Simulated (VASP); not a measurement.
**VASP inputs for CaH$_{2}$O$_{2}$ (strained measured structure)**

INCAR

```
NSW = 0
PREC = Accurate
EDIFF = 1E-7
SIGMA = 0.02
IBRION = -1
LCHARG = .FALSE.
LWAVE = .FALSE.
ENCUT = 520
LREAL = .FALSE.
ISIF = 2
GGA = PE
NELM = 120
NBANDS = 20
LASPH = .TRUE.
ISMEAR = -1
```

KPOINTS

```
KPOINTS created by Atomic Simulation Environment
0
Gamma
12 12 6
0 0 0
```

KPOINTS_OPT

```
special points
6
Reciprocal
0.0000000000 0.0000000000 0.0000000000 1
0.5000000000 0.0000000000 0.0000000000 1
0.3333333333 0.3333333333 0.0000000000 1
0.0000000000 0.0000000000 0.5000000000 1
0.5000000000 0.0000000000 0.5000000000 1
0.3333333333 0.3333333333 0.5000000000 1
```

POSCAR

```
Ca H  O
 1.0000000000000000
     3.4898897992988593    0.0000000000288676    0.0000000000000000
    -1.7449448996744295    3.0223332225865542    0.0000000000000000
     0.0000000000000000    0.0000000000000000    4.6590670268999999
 Ca  H   O
   1   2   2
Cartesian
  0.0000000000000000 -0.0000000000000000  0.0000000000000000
 -0.0000000000166666  2.0148888150673252  2.5368301671418978
  1.7449448996410963  1.0074444075480962  2.1222368597581016
 -0.0000000000166666  2.0148888150673252  3.4997922189901058
  1.7449448996410963  1.0074444075480962  1.1592748079098929
```

VASP ran with the recommended PBE PAW datasets (24 valence electrons in the cell).

Problem. Estimate the main results of this run.

Solution. gap between bands v and c 4.67 eV; least direct gap 4.67 eV; pressure 7.8 GPa; largest force 0.49 eV/Å.

Band v is the last that the valence electrons fill when counted band by band, and c is the next. Levels in eV from the top of v:

| point | v−1 | v | c | c+1 |
| --- | --- | --- | --- | --- |
| Γ | 0.00 | 0.00 | 4.67 | 7.55 |
| M | -0.83 | -0.67 | 5.86 | 7.71 |
| K | -1.33 | -0.16 | 7.11 | 7.26 |
| A | -0.32 | -0.32 | 6.41 | 7.19 |
| L | -1.06 | -0.25 | 6.86 | 8.16 |
| H | -1.09 | -0.98 | 8.09 | 8.09 |

Timing: the PBE single point behind this (5 atoms in its input) took 82 s (wall time) on one MPI rank of Intel Xeon Platinum 8488C. Command: `mpirun -np 1 vasp_std`. The host was shared, so the time is rough.
